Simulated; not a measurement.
**K-41 nuclear quadrupole resonance in K₂SnBr₆**

Cell: a computed structure from the Materials Project (it need not be an observed phase), atoms as given.

```
K Sn Br
1.0
     7.35115    0.00000    0.00000
     0.00000    7.35115    0.00000
     0.00000    0.00000   11.10649
K Sn Br
4 2 12
Cartesian
  0.0000 3.6756 8.3299
  3.6756 0.0000 8.3299
  0.0000 3.6756 2.7766
  3.6756 0.0000 2.7766
  0.0000 0.0000 0.0000
  3.6756 3.6756 5.5532
  0.0000 0.0000 2.6416
  3.6756 3.6756 2.9116
  0.0000 0.0000 8.4649
  3.6756 3.6756 8.1949
  1.4151 5.1473 0.0000
  5.8795 2.2605 5.5532
  5.9361 2.2039 0.0000
  1.4717 5.0907 5.5532
  2.2605 1.4717 5.5532
  5.0907 5.8795 5.5532
  2.2039 1.4151 0.0000
  5.1473 5.9361 0.0000
```

Sites (sets of like atoms) are named by element and the number of their first atom in this list.

Computed with an electronic-structure code: DFT, r2SCAN, plane waves and PAW, scalar-relativistic, 500 eV cutoff, Γ-centred 4×4×3 k-points, Fermi–Dirac smearing 0.02 eV.

K-41: I = 3/2, Q = 73.40 mb (year-2017 value). Static lattice, zero field.

(1) Predict the zero-field K-41 lines of each site.

(2) And for K-39 (I = 3/2, Q = 60.30 mb) on K?

Results:

(1) For I = 3/2 there is one line, ν = (|C_Q|/2)(1 + η²/3)^½.

```csv
site,atoms,V_zz (10²¹ V/m²),C_Q (MHz),η,line frequencies (MHz)
K,"1, 2, 3, 4",1.09,1.94,0.42,0.998
```

(2) C_Q scales with Q to 1.59 MHz, with lines at 0.820 MHz.

Timing: the run behind this (18 atoms in its input) took 87 s of wall time on one thread of Intel Xeon Platinum 8488C (Sapphire Rapids). The command was `dft run input.yaml --threads 1 --pin off --max-ram 2560MiB --backend cpu --events-out ev --progress --plain --runs-dir out`. The host was shared, and the program was a development build.
